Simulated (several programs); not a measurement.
## What each method gives for RbOH (Cmc2_1)

RbOH (Cmc2_1) from a database structure, relaxed with r2SCAN in the unnamed code, was computed with several methods. It is orthorhombic, Cmc2_1 (No. 36); a = 4.119 Å, b = 10.837 Å, c = 4.220 Å in the conventional setting, 15.70 Å³ an atom. Rb has 4 H at 2.81–2.84 Å and 7 O at 2.84–3.31 Å; H has 1 O at 0.97 Å and 4 Rb at 2.81–2.84 Å; O has 1 H at 0.97 Å and 7 Rb at 2.84–3.31 Å. No spin polarisation and no zero-point or thermal motion.

```cif
data_structure
_symmetry_space_group_name_H-M 'P 1'
_symmetry_Int_Tables_number 1
_cell_length_a 4.1193
_cell_length_b 4.2199
_cell_length_c 5.7960
_cell_angle_alpha 90.000
_cell_angle_beta 110.790
_cell_angle_gamma 90.000
_cell_volume 94.19
loop_
_atom_site_label
_atom_site_type_symbol
_atom_site_fract_x
_atom_site_fract_y
_atom_site_fract_z
_atom_site_occupancy
Rb1 Rb 0.13808 0.76295 0.27602 1
Rb2 Rb 0.86192 0.26295 0.72398 1
H1 H 0.46569 0.89539 0.93143 1
H2 H 0.53431 0.39539 0.06857 1
O1 O 0.39939 0.73969 0.79928 1
O2 O 0.60061 0.23969 0.20072 1
```

Gaps and times are for a single point on this cell; volume and bulk modulus come from each method's own relaxation or energy curve at fixed shape, which is too stiff where a cell has free coordinates or axes. Times are rough, from shared hosts (Arm Neoverse V2; Intel Xeon 6975P-C), and each method has its own mesh and cell size. A double dagger marks a value from a curve with shape and coordinates held. PM6 (MOPAC), PM7 (MOPAC), GFN1-xTB (tblite) treat a cluster of cells at its zone centre, which samples few k points: where these miss a band edge, the gap comes out too large for that reason alone. Gaps from k meshes are read at a limited set of points (mesh, symmetry points, PBE's band edges), so each method's own least gap may be somewhat smaller. xTB and the PM methods were fitted mostly to molecules, and can miss a solid's gap by electronvolts. Minimal bases can be far off for gaps. Times of the plane-wave rungs are withheld (a dash), since they come from other jobs, hosts and meshes; the meshes of hybrids and Hartree-Fock don't converge their gaps to the digits shown. GLLB-SC's gap includes the derivative discontinuity. d marks a direct gap, i an indirect one (no mark: not told apart), a dash a value that wasn't computed or didn't pass its checks.

```json
{"method": "PBEsol", "kind": "semilocal", "gap (eV)": "–", "own volume (Å³/atom)": "15.12", "bulk modulus (GPa)": "–", "atoms computed": "6", "processor time": "–"}
{"method": "PM6 (MOPAC)", "kind": "semi-empirical", "gap (eV)": "10.83", "own volume (Å³/atom)": "–", "bulk modulus (GPa)": "–", "atoms computed": "cluster", "processor time": "–"}
{"method": "light PBE (260 eV, its own mesh)", "kind": "light plane-wave", "gap (eV)": "3.64 i", "own volume (Å³/atom)": "–", "bulk modulus (GPa)": "–", "atoms computed": "6", "processor time": "1.9 s"}
{"method": "GFN1-xTB (tblite)", "kind": "tight binding", "gap (eV)": "3.76", "own volume (Å³/atom)": "14.98‡", "bulk modulus (GPa)": "93‡", "atoms computed": "cluster", "processor time": "–"}
{"method": "PM7 (MOPAC)", "kind": "semi-empirical", "gap (eV)": "2.69", "own volume (Å³/atom)": "–", "bulk modulus (GPa)": "–", "atoms computed": "cluster", "processor time": "–"}
{"method": "LDA", "kind": "semilocal", "gap (eV)": "3.40 d", "own volume (Å³/atom)": "13.96", "bulk modulus (GPa)": "–", "atoms computed": "6", "processor time": "–"}
{"method": "PBE", "kind": "semilocal", "gap (eV)": "3.71 d", "own volume (Å³/atom)": "16.72", "bulk modulus (GPa)": "38‡", "atoms computed": "6", "processor time": "–"}
{"method": "PBE/SZV (CP2K)", "kind": "small basis", "gap (eV)": "1.88 d", "own volume (Å³/atom)": "–", "bulk modulus (GPa)": "–", "atoms computed": "6", "processor time": "–"}
{"method": "GLLB-SC (GPAW)", "kind": "model potential", "gap (eV)": "7.89", "own volume (Å³/atom)": "–", "bulk modulus (GPa)": "–", "atoms computed": "6", "processor time": "–"}
{"method": "r2SCAN", "kind": "semilocal", "gap (eV)": "4.33 d", "own volume (Å³/atom)": "15.70", "bulk modulus (GPa)": "46‡", "atoms computed": "6", "processor time": "–"}
{"method": "PBE+SOC", "kind": "semilocal", "gap (eV)": "3.71 d", "own volume (Å³/atom)": "–", "bulk modulus (GPa)": "–", "atoms computed": "6", "processor time": "–"}
{"method": "PBE/DZVP (CP2K)", "kind": "small basis", "gap (eV)": "3.61 d", "own volume (Å³/atom)": "16.52‡", "bulk modulus (GPa)": "41‡", "atoms computed": "6", "processor time": "–"}
{"method": "HSE06", "kind": "hybrid", "gap (eV)": "5.32 d", "own volume (Å³/atom)": "–", "bulk modulus (GPa)": "–", "atoms computed": "6", "processor time": "–"}
{"method": "PBE0", "kind": "hybrid", "gap (eV)": "6.06 d", "own volume (Å³/atom)": "–", "bulk modulus (GPa)": "–", "atoms computed": "6", "processor time": "–"}
{"method": "DDH-PBE0", "kind": "hybrid", "gap (eV)": "7.37 d", "own volume (Å³/atom)": "–", "bulk modulus (GPa)": "–", "atoms computed": "6", "processor time": "–"}
{"method": "Hartree-Fock", "kind": "exact exchange", "gap (eV)": "13.58 d", "own volume (Å³/atom)": "–", "bulk modulus (GPa)": "–", "atoms computed": "6", "processor time": "–"}
```

Against HSE06 (5.32 eV) the nearest gap at the points sampled is that of PBE0 (+0.74 eV) and the farthest that of Hartree-Fock (+8.25 eV). HSE06 is only a yardstick of convenience: for gaps this wide it usually falls short of measured ones, so a larger value can be the better one.

Volumes against r2SCAN's: PBEsol -3.7 %, LDA -11.1 %, PBE +6.5 %.

Runs without a result: GFN2-xTB (tblite) (single point).

Only the rows marked +SOC include spin-orbit coupling.
